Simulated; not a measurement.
## Fe on an Al site in AlN

The calculation used DFT PBE, scalar-relativistic, plane waves, PAW. Settings: 420 eV cutoff, 2×2×2 k-mesh, shifted by half a step, Gaussian smearing of 0.01 eV, collinear spin.

Host crystal, relaxed:

```cif
data_structure
_symmetry_space_group_name_H-M 'P 1'
_symmetry_Int_Tables_number 1
_cell_length_a 3.1302
_cell_length_b 3.1302
_cell_length_c 5.0180
_cell_angle_alpha 90.000
_cell_angle_beta 90.000
_cell_angle_gamma 120.000
_cell_volume 42.58
loop_
_atom_site_label
_atom_site_type_symbol
_atom_site_fract_x
_atom_site_fract_y
_atom_site_fract_z
_atom_site_occupancy
Al1 Al 0.66667 0.33333 0.49923 1
Al2 Al 0.33333 0.66667 0.99923 1
N1 N 0.66667 0.33333 0.88077 1
N2 N 0.33333 0.66667 0.38077 1
```

Supercell of 36 atoms, rows in host cell vectors: 1 -1 -1; -2 -1 -1; 1 2 -1. Atoms relax at the host's cell from a start displaced at random by 0.06 Å near the defect, so other minima may exist. The cell is small, so energies carry finite-size errors of tenths of an eV. The host's Kohn–Sham gap is 4.03 eV. Atoms are taken from and returned to the elements' standard states. Charged cells are corrected for image charges with the computed static dielectric tensor (mean 8.8) and aligned with the host's potential at far atoms (alignment terms reach 0.24 eV). No band-filling term is added, and the Fermi level counts from the host's valence band top.

Defect: Fe on an Al site set at (0.667, 0.333, 0.499) of the host cell. Before relaxation its nearest neighbours are 3 N at 1.90 Å, 1 N at 1.92 Å.

| charge | E_f at the valence band top (eV) | over the neutral state (eV) | moment (μB) | largest move (Å) | atoms near the site |
| --- | --- | --- | --- | --- | --- |
| 0 | 3.86 | 0.00 | 5.00 | 0.06 | 3 N at 1.96 Å, 1 N at 1.97 Å |
| -1 | 6.61 | 2.75 | 4.00 | 0.15 | 1 N at 2.01 Å, 2 N at 2.03 Å, 1 N at 2.06 Å |

Among the charges computed the stable one is 0 at the valence band top, changing to -1 at 2.75 eV.

Cost: 3 runs of about 19 core-minutes in all, on Intel Xeon Processor @ 2.70GHz (shared hosts).